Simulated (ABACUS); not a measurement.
## TlBr under changes of volume

One of the cells (31.522 Å³/atom); the others are scaled copies at fixed shape and fractional positions:

```
Tl Br
1.0
     3.98000    0.00000    0.00000
     0.00000    3.98000    0.00000
     0.00000    0.00000    3.98000
Tl Br
1 1
Direct
  0.00000 0.00000 0.00000
  0.50000 0.50000 0.50000
```

| Property | Result |
| --- | --- |
| Program | ABACUS 3.10.1 |
| Functional | PBE |
| Potentials or basis | PseudoDojo NC SR 0.4.1 PBE standard |
| Cutoff | 1361 eV |
| Density cutoff | 5442 eV |
| Basis | TZDP LCAO (the cutoffs set its grid) |
| k mesh | 7 × 7 × 7 |
| Occupations | fermi-dirac, width 0.05 eV |
| Spin | no spin polarisation |

| volume (Å³/atom) | energy over the lowest point (meV/atom) | pressure (GPa) | gap on the mesh (eV) |
| --- | --- | --- | --- |
| 29.631 | 33.21 | 3.2 | 2.22 |
| 30.262 | 22.00 | 2.5 | 2.25 |
| 30.892 | 13.43 | 1.9 | 2.28 |
| 31.522 | ? | ? | ? |
| 32.153 | 3.00 | 0.8 | 2.34 |
| 32.783 | 0.69 | 0.4 | 2.37 |
| 33.414 | 0.00 | 0.0 | 2.39 |

Q: What does the run at 31.522 Å³/atom give?

A: Energy over the lowest point 7.17 meV/atom; pressure 1.3 GPa; gap on the mesh 2.31 eV.

Worked out: A Birch-Murnaghan fit of order 3 (a polynomial in V^(-2/3)) to the other rows has its minimum at 33.38 Å³/atom with B0 = V·E''(V) = 19.8 GPa and B' = 5.1. It gives 7.18 meV/atom at 31.522 Å³/atom, against the run's 7.17, and -dE/dV = 1.3 GPa, against 1.3. A straight line through the other rows of the gap, of slope 1.45 eV per unit of ln V (its deformation potential), gives 2.31 eV, against the run's 2.31.

Energies are extrapolated to zero smearing.

Caveats: the atomic orbitals were generated for these runs and aren't a published set; spin-orbit coupling is left out, which as a rule narrows the gap of such compounds by several tenths of an eV; an odd mesh through Γ misses points on the zone boundary, where band edges often lie; the basis of atomic orbitals isn't converged, which shifts pressures, moduli and gaps.

Cost: 7 timed runs behind this (PBE equation of state; inputs of 2 atoms) took 4.7 to 5.9 s of wall time each (median 5.1 s), on 4 MPI ranks of AMD EPYC 7B13 (Zen 3). Launch command: `OMP_NUM_THREADS=1 mpirun -np 4 abacus > log`. The hosts were shared, so the times are rough.
